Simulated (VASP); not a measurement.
**CdCl2 under changes of volume**

One of the cells (25.401 Å³/atom); the others are scaled copies at fixed shape and fractional positions:

```
Cd Cl
1.0
     1.93775    1.11876    5.85854
    -1.93775    1.11876    5.85854
     0.00000   -2.23752    5.85854
Cd Cl
1 2
Direct
  0.00000 0.00000 0.00000
  0.75000 0.75000 0.75000
  0.25000 0.25000 0.25000
```

```yaml
Program: VASP 6.6.1
Functional: PBE
Potentials_or_basis: VASP PAW PBE potentials, release 64 (Cd, Cl)
Cutoff: 520 eV
k_mesh: 8 × 8 × 8
Occupations: fermi-dirac, width 0.05 eV
Spin: no spin polarisation
```

```csv
volume (Å³/atom),energy over the lowest point (meV/atom),pressure (GPa),gap on the mesh (eV),largest force (eV/Å)
23.409,?,?,?,?
23.907,22.78,4.1,3.57,0.217
24.405,11.90,2.8,3.49,0.077
25.401,0.88,0.7,3.34,0.169
25.899,0.00,-0.2,3.27,0.278
26.397,1.77,-1.0,3.20,0.377
```

Q: What does the run at 23.409 Å³/atom give?

A: Energy over the lowest point 37.83 meV/atom; pressure 5.5 GPa; gap on the mesh 3.66 eV; largest force 0.369 eV/Å.

Worked out: A Birch-Murnaghan fit of order 3 (a polynomial in V^(-2/3)) to the other rows has its minimum at 25.81 Å³/atom with B0 = V·E''(V) = 45 GPa and B' = 4.8 at fixed shape and positions, which overstates the stiffness. It gives 37.82 meV/atom at 23.409 Å³/atom, against the run's 37.83, and -dE/dV = 5.6 GPa, against 5.5. A straight line through the other rows of the gap, of slope -3.73 eV per unit of ln V, extrapolates to 3.65 eV, against the run's 3.66.

Energies are extrapolated to zero smearing.

Caveats: the cell's inner coordinates are idealised or old, which leaves forces on the atoms.

A mesh can miss the band edges. Spin-orbit coupling on Cd is left out.

Time and hardware: 6 timed runs behind this (PBE equation of state; inputs of 3 atoms) took 4 to 5.6 min of wall time each (median 4.4 min), on one MPI rank of Intel Xeon Platinum 8375C (Ice Lake). Launch command: `mpirun -np 1 vasp_std > vasp.out`. The hosts were shared, so the times are rough.
